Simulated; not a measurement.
## InPd: the effect of functional

Crystal: InPd.

```
In Pd
1.0
     3.22766    0.00000    0.00000
     0.00000    3.22766    0.00000
     0.00000    0.00000    3.22766
In Pd
1 1
Direct
  0.00000 0.00000 0.00000
  0.50000 0.50000 0.50000
```

The cell comes from a database or a generator and needn't be the stable form of this composition.

The cell isn't the ideal one: volume scaled by 0.96.

Alike in all runs:

```yaml
Program: an electronic-structure code
Task: single point
Potentials_or_basis: all-electron LAPW, scalar-relativistic
Basis_error_allowed: 0.001 eV/atom
k_mesh: 8 × 8 × 8
Occupations: fermi-dirac, width 0.05 eV
Spin: no spin polarisation
```

| functional | cutoff | pressure (GPa) |
| --- | --- | --- |
| LDA | 258 eV (chosen from the basis error) | -1.8 |
| PBEsol | 259 eV (chosen from the basis error) | ? |
| r2SCAN | 258 eV (chosen from the basis error) | 5.4 |

What does the run with functional PBEsol give?

Pressure 2.6 GPa.

Runs at the PBE level aren't shown here.

Wall time of the runs with 2 atoms in the input: LDA single point, 20 s; PBEsol single point, 20 s; r2SCAN single point, 26 s. They ran on one thread of Arm Neoverse N1. Each time covers all that its run computed. The hosts were shared, and the program was a development build.
